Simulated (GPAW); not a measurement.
Set up this calculation in GPAW 26.7.0, as an ASE script.

| Quantity | Value |
| --- | --- |
| Task | relaxation of cell and atoms |
| Functional | BLYP |
| Potentials or basis | PAW data sets generated in the run's folder for this functional |
| Cutoff | 800 eV |
| Basis | pw |
| k mesh | 10 × 10 × 8 |
| Occupations | fermi-dirac, width 0.05 eV |
| Spin | no spin polarisation |
| Eigensolver | davidson |
| Maxiter | 150 |
| Optimizer | FIRE |
| Fmax | 0.02 eV/Å |
| Max steps | 60 |
| Convergence | density=1e-05 forces=0.0001 |

The structure of MgB2 lies in MgB2.xyz:

```xyz
3
Lattice="3.0850000000 0.0000000000 0.0000000000 -1.5425000000 2.6716883707 0.0000000000 0.0000000000 0.0000000000 3.5230000000" Properties=species:S:1:pos:R:3 pbc="T T T"
Mg     0.0000000000      0.0000000000      0.0000000000
B      1.5425000002      0.8905627901      1.7615000000
B     -0.0000000002      1.7811255806      1.7615000000
```

One way to write it, as run:

run.py

```python
from ase.filters import FrechetCellFilter
from ase.io import read, write
from ase.optimize import FIRE
from gpaw import GPAW, PW, setup_paths

setup_paths.insert(0, '.')

atoms = read('MgB2.xyz')

calc = GPAW(mode=PW(800),
            xc='BLYP',
            kpts={'size': (10, 10, 8), 'gamma': True},
            occupations={'name': 'fermi-dirac', 'width': 0.05},
            nbands=17,
            convergence={'density': 1e-05, 'forces': 0.0001},
            eigensolver='davidson',
            maxiter=150,
            txt='gpaw.txt')
atoms.calc = calc
opt = FIRE(FrechetCellFilter(atoms), trajectory='relax.traj', logfile='-')
done = opt.run(fmax=0.02, steps=60)
calc.write('gs.gpw')
write('result.traj', atoms)
print('Converged:', done)
print('Cell:', atoms.cell.cellpar().round(4))
print('Volume:', round(atoms.get_volume(), 4))
print(atoms.get_scaled_positions().round(5))
```

Potentials or basis: PAW data sets generated in the run's folder for this functional, pw.

Command:

```sh
$ gpaw-setup -f BLYP B Mg
$ OMP_NUM_THREADS=1 python run.py
```

Results of the run:

```
Relaxed volume                         : 9.74 Å³/atom
Relaxed cell                           : a = 3.088 Å, b = 3.088 Å, c = 3.537 Å, α = 90.00°, β = 90.00°, γ = 120.00°
Space group after relaxing (to 0.05 Å) : P6/mmm (No. 191)
Energy gained by relaxing              : 0.2 meV/atom
Ionic steps                            : 7
Pressure after relaxing                : -0.1 GPa
Band gap on the k mesh                 : none (metal or under the smearing width)
```

Caveat: the real-space grid changes only in steps as the cell moves.

It took 4 min on 1 thread of Intel(R) Xeon(R) Processor @ 2.70GHz, on a shared host, peak memory 0.28 GiB.
